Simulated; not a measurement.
Debugging a convergence test of the plane-wave cutoff of CuS, space group Fm-3m (Python API).

`ecut_cus.py`
```python
'''Cutoff test for CuS.'''

import dft as az

structure = (
    az.Lattice.fcc(4.879806)
    .space_group(225)
    .atom('Cu', [0.0, 0.0, 0.0])
    .atom('S', [0.5, 0.0, 0.0])
    .primitive()
)

calc = (
    structure.calculation()
    .functional('r2scan')
    .occupations('fermi_dirac', width=1.0)
    .kpoints(9)
    .scf(max_iterations=100)
    .stress()
)

rows = []
for value in [300, 400, 500, 600, 700]:
    report = calc.basis(value).run(threads=1).report
    rows.append((value, report['free_energy_ev'] / len(report['lattice']['sites']), report['n_iterations'], sum(report['stress_gpa'][i][i] for i in range(3)) / 3, report['n_pw']))

print(' cutoff (eV)   F/atom (eV)    iterations       P (GPa)   plane waves')
for row in rows:
    print(f'{str(row[0]):>12s}  {row[1]:12.5f}  {row[2]:12d}  {row[3]:12.3f}  {row[4]:12d}')

# the last row is the reference
for row in rows[:-1]:
    shift = 1000 * (row[1] - rows[-1][1])
    print(f'{row[0]}: {shift:+.2f} meV/atom' + ('  (within 2 meV)' if abs(shift) < 2 else ''))
```

```console
$ python ecut_cus.py
DeckWarning: basis.ecutwfc = 300 eV is below the records' recommended 500 eV, and the density's cutoff is lower with it unless basis.ecutrho_ratio is high enough to keep the records' density cutoff: compare with a run at a higher cutoff
DeckWarning: basis.ecutwfc = 400 eV is below the records' recommended 500 eV, and the density's cutoff is lower with it unless basis.ecutrho_ratio is high enough to keep the records' density cutoff: compare with a run at a higher cutoff
 cutoff (eV)   F/atom (eV)    iterations       P (GPa)   plane waves
         300   -3769.37744             8         7.575           331
         400   -3769.50505             8         7.260           531
         500   -3769.50806             8         7.249           725
         600   -3769.50882             8         7.244           941
         700   -3769.50905             8         7.244          1243
300: +131.61 meV/atom
400: +3.99 meV/atom
500: +0.99 meV/atom  (within 2 meV)
600: +0.22 meV/atom  (within 2 meV)
```
(Warnings from the package without file and line.)

No error stopped it. What is wrong with the input all the same?

The fault: the smearing width is far too large. The correction:

```diff
--- before
+++ after
@@ -15,3 +15,3 @@
     .functional('r2scan')
-    .occupations('fermi_dirac', width=1.0)
+    .occupations('fermi_dirac')
     .kpoints(9)
```

With that change:

```console
$ python ecut_cus.py
DeckWarning: basis.ecutwfc = 300 eV is below the records' recommended 500 eV, and the density's cutoff is lower with it unless basis.ecutrho_ratio is high enough to keep the records' density cutoff: compare with a run at a higher cutoff
DeckWarning: basis.ecutwfc = 400 eV is below the records' recommended 500 eV, and the density's cutoff is lower with it unless basis.ecutrho_ratio is high enough to keep the records' density cutoff: compare with a run at a higher cutoff
 cutoff (eV)   F/atom (eV)    iterations       P (GPa)   plane waves
         300   -3768.58423             8        -0.967           331
         400   -3768.70757             8        -1.353           531
         500   -3768.71064             8        -1.362           725
         600   -3768.71140             8        -1.366           941
         700   -3768.71162             8        -1.367          1243
300: +127.39 meV/atom
400: +4.05 meV/atom
500: +0.99 meV/atom  (within 2 meV)
600: +0.23 meV/atom  (within 2 meV)
```
(Warnings from the package without file and line.)

What to keep in mind:
- Spin is left out of this run.
- For a metal this k-point mesh is coarse: on a finer one energies can move by several to tens of meV an atom and pressures by half a GPa or more, differences at one mesh by less.
- Pressure is positive in compression.
- This cell is a computed structure, which may not be the phase found in nature.
- Shifts are counted from the last row, which is itself no proven limit.
- Finished in 16 s on 1 thread of Arm Neoverse V1, on a shared host, peak memory 0.5 GiB.
